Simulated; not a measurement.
The system is MgTe.

```
Te Mg
1.0
     4.52000    0.00000    0.00000
    -2.26000    3.91443    0.00000
     0.00000    0.00000    7.33000
Te Mg
2 2
Direct
  0.66667 0.33333 0.88500
  0.33333 0.66667 0.38500
  0.66667 0.33333 0.50000
  0.33333 0.66667 0.00000
```

| Item | Value |
| --- | --- |
| Program | unnamed code |
| Task | relaxation of cell and atoms |
| Functional | PBEsol |
| Dispersion | D3(BJ) |
| Potentials or basis | built-in PAW |
| Cutoff | 420 eV (not typed: the program's choice for these potentials) |
| k mesh | 7 × 7 × 4 |
| Occupations | fermi-dirac, width 0.05 eV |
| Spin | no spin polarisation |

At the start: volume 32.42 Å³/atom.

How do energy, volume and symmetry change on relaxing?

It ends after 5 steps and the volume is 32.14 Å³/atom (-0.9 %); space group P6_3mc (No. 186, to 0.05 Å).

The path:
```csv
step,energy change (eV),largest force (eV/Å),volume (Å³)
1,0.0000,0.2262,129.69
2,-0.0062,0.1909,127.61
3,-0.0147,0.0136,128.52
4,-0.0147,0.0000,128.55
5,-0.0146,0.0000,128.55
```

Final structure:
```
Te Mg
1.0
     4.50253    0.00000    0.00000
    -2.25126    3.89931    0.00000
     0.00000    0.00000    7.32185
Te Mg
2 2
Direct
  0.66667 0.33333 0.88082
  0.33333 0.66667 0.38082
  0.66667 0.33333 0.50418
  0.33333 0.66667 0.00418
```

Caveat: the plane-wave basis is chosen anew once the cell has moved, so the energies of steps on either side of that aren't comparable; the PAW data sets come from PBE, with cores solved anew for the run's functional, which leaves a small shift of forces and pressure.

Timing: a run of the PBEsol+D3(BJ) cell relaxation behind this (4 atoms in its input) took 26 s on one thread of Intel Xeon at 2.3 GHz, with a peak memory of 0.41 GiB. The command was `dft run input.yaml --threads 1 --pin off --max-ram 3584MiB --backend cpu --events-out ev --progress --plain --runs-dir out`. The host was shared, and the program was a development build.
